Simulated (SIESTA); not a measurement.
The system is Te2Pd (Merenskyite).

```xyz
3
Lattice="4.0365 0.0000 0.0000 -2.0183 3.4957 0.0000 0.0000 0.0000 5.1262" Properties=species:S:1:pos:R:3 pbc="T T T"
Te    2.0183    1.1652    3.8446
Te    0.0000    2.3305    1.2815
Pd    0.0000    0.0000    0.0000
```

Base run:

```yaml
Program: SIESTA 5.4.2
Functional: AM05
Potentials_or_basis: PseudoDojo 0.4 standard (PBEsol files)
Basis: DZP (energy shift 0.003 Ry; two zetas on semicore shells)
Grid_cutoff: 800 Ry
Energy_shift: 0.003 Ry
k_mesh: 8 × 8 × 5
Occupations: fermi-dirac, width 0.05 eV
Spin: no spin polarisation
```

Its results: band gap on the k mesh none (metal or under the smearing width); pressure 4.6 GPa; largest force 1.031 eV/Å.

Problem. After a change of settings the same cell gave: band gap on the k mesh none (metal or under the smearing width); pressure 3.0 GPa; largest force 1.003 eV/Å. Which change was it?
A. functional from AM05 to BLYP; potentials or basis from PseudoDojo 0.4 standard (PBEsol files) to PseudoDojo 0.4 standard (PBE files)
B. functional from AM05 to PBEsol
C. functional from AM05 to vdW-DF-cx; potentials or basis from PseudoDojo 0.4 standard (PBEsol files) to PseudoDojo 0.4 standard (PBE files)
D. functional from AM05 to LDA; potentials or basis from PseudoDojo 0.4 standard (PBEsol files) to PseudoDojo 0.4 standard (LDA files)

Solution. D.

Caveats: spin-orbit coupling is left out, which moves the levels of the heavy elements; the cell's inner coordinates are idealised or old, which leaves forces on the atoms; the basis of atomic orbitals isn't converged, which shifts pressures, moduli and gaps; the potentials were made for another functional, which shifts forces and pressure (some runs).

Wall-clock times with 3 atoms in the input: PBEsol band structure, 3 min; LDA band structure, 3.1 min; BLYP band structure, 3.2 min; AM05 band structure, 5.1 min; vdW-DF-cx band structure, 6.7 min. They ran on one thread of Intel Xeon at 2.5 GHz (Skylake/Cascade Lake). Launch command of the longest: `siesta Te2Pd.fdf > Te2Pd.out 2>&1`. This isn't a like-for-like benchmark. The hosts were shared with other jobs.
